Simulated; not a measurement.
Crystal: LaTe.

```
CELL_PARAMETERS angstrom
0.00000 3.21800 3.21800
3.21800 0.00000 3.21800
3.21800 3.21800 0.00000
ATOMIC_POSITIONS crystal
La 0.00000 0.00000 0.00000
Te 0.50000 0.50000 0.50000
```

Base run:

* Program: an electronic-structure code
* Functional: LDA
* Potentials or basis: built-in PAW
* Cutoff: 420 eV (not typed: the program's choice for these potentials)
* k mesh: 7 × 7 × 7
* Occupations: fermi-dirac, width 0.05 eV
* Spin: no spin polarisation
* Hubbard terms: La f U = 4 eV

Its results: band gap on the k mesh none (metal or under the smearing width); pressure -2.0 GPa.

Q: The run is repeated on the same cell with these changes: hubbard terms from La f U = 4 eV to La f U = 1 eV. What comes out?

A: Band gap on the k mesh none (metal or under the smearing width); pressure -2.4 GPa.

Caveats: the magnetic or orbital state may not be the lowest; spin-orbit coupling is left out, which moves the levels of the heavy elements; U without spin polarisation on a metal has little footing; the PAW data sets come from PBE, with cores solved anew for the run's functional, which leaves a small shift of forces and pressure; the U is typed as a test and isn't derived for this compound.

Of two timed runs behind this (LDA+U band structure; inputs of 2 atoms), the shorter took 3.5 s of wall time and the longer 5 s, on 2 threads of Arm Neoverse V2. Launch command: `dft run input.yaml --threads 2 --pin off --max-ram 5632MiB --backend cpu --events-out ev --progress --plain --runs-dir out`. The hosts were shared with other jobs. The program was a development build.
